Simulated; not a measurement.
# ScBi: enthalpy against pressure

ScBi, Fm-3m, a = 6.032 Å. The structure is a Materials Project entry; whether it is the stable form wasn't checked. The program: PBE, PAW, 420 eV, Γ-centred 12×12×12 mesh on 2 atoms, Gaussian smearing 0.10 eV; no spin polarisation. Cell and atoms are relaxed at each pressure, and no other structure is tried, so the rows at high pressure may lie past a change of phase. y is the enthalpy over the state at zero pressure; there V0 = 27.428 Å³/atom. The pressures are the targets, met within 0.05 GPa.

| P (GPa) | y (eV/atom) |
| --- | --- |
| -2.0 | -0.3487 |
| 0.0 | 0.0000 |
| 2.0 | 0.3369 |
| 5.0 | 0.8238 |
| 10.0 | 1.5962 |
| 20.0 | ? |
| 40.0 | 5.6141 |

Problem. Fit y = c1 P + c2 P² + c3 P³ to the other rows, say what c1 and c2 mean, and predict the missing value.

Solution. Least squares on the rows shown. y = 0.17110 P − 0.0012803 P² + 1.2793×10⁻⁵ P³. Since dH/dP = V, c1 is V0: 0.17110 eV/GPa × 160.2 = 27.410 Å³ against 27.428; c2 = −V0/(2B0) gives B0 = 67 GPa, where a Birch–Murnaghan fit to the volumes of the same runs (not shown) gives 58 GPa: a cubic over this range folds the higher terms into c2. Above P = −c2/(3 c3) = 33 GPa the cubic's slope, the volume, would rise with pressure, so the form fails there. At P = 20.0 the fit asked for gives 3.0122 eV/atom. The run gave 3.0314 eV/atom, so the fit is 0.0192 eV/atom too low, 0.32 % of the span of the series, against an rms of 0.0008 eV/atom on the fitted rows. With a term in P⁴ added, a fit to the same known rows predicts 3.0451 eV/atom, a smaller miss on the other side. Also, this row ran on the mesh 14×14×14, its neighbour on 12×12×12, which can shift it a little.

The mesh isn't the same in all rows (12×12×12, 14×14×14). Spin–orbit coupling is left out, which can shift energies with elements as heavy as these.

Cost: 7 of the runs behind this (inputs of 2 atoms) needed 9.9 to 24 s of wall time each (median 12 s), on one thread of Arm Neoverse N1 (where recorded). Among them: PBE cell relaxation, 24 s. Launch command of the longest: `dft run input.yaml --threads 1 --pin off --max-ram 2560MiB --backend cpu --events-out ev --progress --plain --runs-dir out`. Some hosts were shared, so the times are rough. The program was a development build.
